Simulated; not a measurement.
# MoS2: the effect of functional

Crystal: MoS2.

```
CELL_PARAMETERS angstrom
1.60636 0.92743 6.19547
-1.60636 0.92743 6.19547
0.00000 -1.85487 6.19547
ATOMIC_POSITIONS crystal
Mo 0.00000 0.00000 0.00000
S 0.25000 0.25000 0.25000
S 0.75000 0.75000 0.75000
```

Measurements of this composition are mostly on another form, of space group No. 194.

The cell isn't the ideal one: volume scaled by 1.04.

Alike in all runs:

```yaml
Program: an electronic-structure code
Task: single point
Potentials_or_basis: all-electron LAPW, scalar-relativistic
Cutoff: 239 eV (chosen from the basis error)
Basis_error_allowed: 0.002 eV/atom
k_mesh: 10 × 10 × 10
Occupations: fermi-dirac, width 0.05 eV
Spin: no spin polarisation
```

One run gave: pressure 0.9 GPa; largest force 0.12 eV/Å. Which functional did it use?
A. r2SCAN
B. LDA
C. PBEsol

A.

```csv
functional,pressure (GPa),largest force (eV/Å)
LDA,-5.4,0.08
PBEsol,-2.8,0.09
r2SCAN,0.9,0.12
```

Caveats: the cell's inner coordinates are idealised or old, which leaves forces on the atoms.

Wall-clock times with 3 atoms in the input: LDA single point, 26 s; PBEsol single point, 26 s; r2SCAN single point, 29 s. They ran on 2 threads of Arm Neoverse V1. This isn't a like-for-like benchmark. The hosts were shared with other jobs. The program was a development build.
